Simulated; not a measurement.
Forms of BaF2: one energy to predict

These are results of an electronic-structure code, DFT PBE, scalar-relativistic, plane waves, PAW, not measurements. All cells share a 420 eV cutoff and Γ-centred k meshes spaced at most about 0.3 Å⁻¹ (2π included). No spin polarisation.

These are static total energies at zero pressure. Rows are sorted by volume; energies count from the lowest form computed. Coordination counts F atoms around Ba (those within 1.25 times the shortest such distance or 1.15 times the sum of covalent radii; a plus sign parts nearer from farther groups).

```
row                  form             source  atoms  coordination  V (Å³/atom)  gap on mesh (eV)  ΔE (meV/atom)
  1                P6/mmm           invented      3         Ba 12         16.8              3.49            536
  2              P6_3/mmc  Materials Project      6        Ba 3+8         17.7              6.04            137
  3                  Pnma  Materials Project     12        Ba 7+2         18.6              6.96              ?
  4                P4/nmm           invented      6        Ba 5+4         18.8              6.51             76
  5  fluorite type, Fm-3m                COD      3          Ba 8         20.3              6.75              0
```

The cell of row 3:

Space group Pnma (No. 62). a = 6.790 Å, b = 4.108 Å, c = 7.988 Å, α = 90.00°, β = 90.00°, γ = 90.00°
```tsv
atom	site	symmetry	x	y	z
Ba	4c	.m.	0.2501	0.7500	0.1108
F	4c	.m.	0.0226	0.2500	0.3364
F	4c	.m.	0.6408	0.2500	0.5728
```

Q: How far above the lowest form does the open row lie?

A: 41 meV/atom, which puts it above row 5 and below row 4. Counting F atoms around Ba, row 3 has Ba 7+2 and the lowest form (row 5) has Ba 8.

The lowest form is a structure that the Crystallography Open Database (COD) lists.

Kohn–Sham gaps at this level usually fall short of measured ones. Cells relaxed within their symmetry can be saddle points. Some candidate types were left out of the draw beforehand, so a known form may be missing.
